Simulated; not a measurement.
SbAs: what symmetry allows forces and stress to be

```xyz
2
Lattice="2.0963 1.2103 3.7772 -2.0963 1.2103 3.7772 0.0000 -2.4206 3.7772" Properties=species:S:1:pos:R:3 pbc="T T T"
Sb    0.0000    0.0000    2.6570
As    0.0000    0.0000    8.6745
```

These are results of DFT PBEsol, scalar-relativistic, plane waves, PAW, not measurements.

Plane waves to 420 eV, a k mesh through Γ of 12×12×12 on the computed 2-atom cell and Gaussian smearing (0.10 eV); no spin polarisation.

This distorted cell has space group R3m, with 6 operations.

Task: Without a calculation: in which directions can each atom feel a force?

Result: A force must be left unchanged by every operation that keeps its atom in place, so it lies in the space that those operations leave fixed. Atoms that the group maps onto each other feel forces of one size.
```
atom site symmetry operations at the site equivalent to atom allowed force (Cartesian)
 Sb1             3m                       6                   1   along (0.00, 0.00, 1.00)
 As2             3m                       6                   2   along (0.00, 0.00, 1.00)
```

That leaves 2 independent force components of 6, tied by 1 condition that the forces sum to zero, so 1 remains. A relaxation in this cell that keeps the symmetry moves the atoms in these directions alone.

Task: And the stress tensor?

Result: It must be invariant under the point group, which leaves 2 independent components: yz, xz, xy vanish; xx = yy.

Task: Do the computed values obey this?

Result: Yes. Forces (eV/Å):
```
Sb1  0.000  0.000 -0.784
As2  0.000  0.000  0.784
```

Stress (GPa, compression positive, xx yy zz yz xz xy): -6.87 -6.87 -7.68 0.00 0.00 0.00. The program imposes the same operations on density, forces and stress, so this confirms the analysis and is no independent test of the calculation.

Run time: the PBEsol single point behind this (2 atoms in its input) took 13 s of wall time on one thread (processor not recorded). The program was a development build.
